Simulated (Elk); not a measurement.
KI: band structure with LDA

**Experimental background.**

From a printed reference work, monograph, for a bulk crystal of KI: band gap 6.32 eV.

The system is KI.

```
I K
1.0
     0.00000    3.53277    3.53277
     3.53277    0.00000    3.53277
     3.53277    3.53277    0.00000
I K
1 1
Cartesian
  3.5328 3.5328 3.5328
  0.0000 0.0000 0.0000
```

```json
{"Program": "Elk 11.2.3 (patched build)", "Task": "band structure", "Functional": "LDA", "Potentials or basis": "APW+lo", "rgkmax": "8", "k mesh": "7 × 7 × 7", "Occupations": "fermi-dirac, width 0.05 eV", "Spin": "no spin polarisation", "Band path": "G-X-W-K-G-L-U-W-L-K", "Local orbitals added to the species files": "[\"K d\"]", "tasks": "[0, 21]", "Muffin-tin radii": "I 2.6, K 2.4 bohr", "gmaxvr": "14", "lmaxapw": "9", "lmaxo": "8", "nrmtscf": "1.5", "nempty": "8", "epspot": "1e-06", "epsengy": "1e-05", "maxscl": "120", "tforce": "yes"}
```

```
Band gap on the k mesh  : 3.61 eV, direct
Band gap along the path : 3.61 eV, direct
```

Levels at the corners of the path, in eV from the valence-band top:
| point | band 10 | band 11 | band 12 | band 13 | band 14 | band 15 | band 16 | band 17 |
| --- | --- | --- | --- | --- | --- | --- | --- | --- |
| Γ | -10.63 | 0.00 | 0.00 | 0.00 | 3.61 | 6.30 | 6.30 | 6.30 |
| X | -10.48 | -1.03 | -0.38 | -0.38 | 4.70 | 5.49 | 7.97 | 8.50 |
| W | -10.42 | -0.76 | -0.76 | -0.63 | 6.24 | 6.24 | 6.40 | 7.92 |
| K | -10.42 | -0.89 | -0.79 | -0.40 | 5.38 | 6.38 | 7.38 | 8.04 |
| Γ | -10.63 | 0.00 | 0.00 | 0.00 | 3.61 | 6.30 | 6.30 | 6.30 |
| L | -10.32 | -1.38 | -0.35 | -0.35 | 5.25 | 7.44 | 7.98 | 7.98 |
| U | -10.42 | -0.89 | -0.79 | -0.40 | 5.38 | 6.38 | 7.38 | 8.04 |
| W | -10.42 | -0.76 | -0.76 | -0.63 | 6.24 | 6.24 | 6.40 | 7.92 |
| L | -10.32 | -1.38 | -0.35 | -0.35 | 5.25 | 7.44 | 7.98 | 7.98 |
| K | -10.42 | -0.89 | -0.79 | -0.40 | 5.38 | 6.38 | 7.38 | 8.04 |

Wall time 16 s on 2 threads of Arm Neoverse V1, on a shared host, peak memory 0.13 GiB.

A measured gap of KI is 6.32 eV (a printed reference work, monograph); the calculated 3.61 eV misses it by -2.71 eV. Spin-orbit coupling on I is left out. The value is that of LDA, without temperature or zero-point motion. Semilocal functionals fall short of measured gaps as a rule.

Caveat: spin-orbit coupling is left out, which moves the levels of the heavy elements; some core charge leaks from the spheres.
